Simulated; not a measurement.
## HgTe: equilibrium cell

Method: DFT PBE, scalar-relativistic, plane waves, PAW. Each run relaxes cell and atoms to zero pressure from this start:

```
Hg Te
1.0
     4.65544    0.00000    0.00000
    -2.32772    4.03173    0.00000
     0.00000    0.00000   10.42319
Hg Te
3 3
Direct
  0.31614 0.31614 0.00000
  0.00000 0.68386 0.66667
  0.68386 0.00000 0.33333
  0.48557 0.48557 0.50000
  0.00000 0.51443 0.16667
  0.51443 0.00000 0.83333
```

```json
{
 "plane-wave cutoff": "420 eV",
 "occupation rule": "Gaussian smearing, 0.02 eV",
 "spin treatment": "unpolarised"
}
```

Lengths are those of the conventional cell, space group P3_121.

| k-mesh | a (Å) | c (Å) | volume (Å³/atom) | gap on mesh (eV) |
| --- | --- | --- | --- | --- |
| 1×1×1 | 7.785 | 8.133 | 71.15 | 2.52 |
| 3×3×1 | 4.967 | 10.305 | 36.69 | 1.02 |
| 3×3×2 | 4.902 | 10.229 | 35.48 | 0.92 |
| 6×6×2 | 4.761 | 10.431 | 34.13 | 0.72 |
| 6×6×4 | 4.726 | 10.416 | 33.57 | 0.60 |

This form isn't the usual stable structure of the compound.

Cost: 5 runs of about 6.6 core-minutes in all, on AMD EPYC 7R43 (Zen 3) (shared hosts).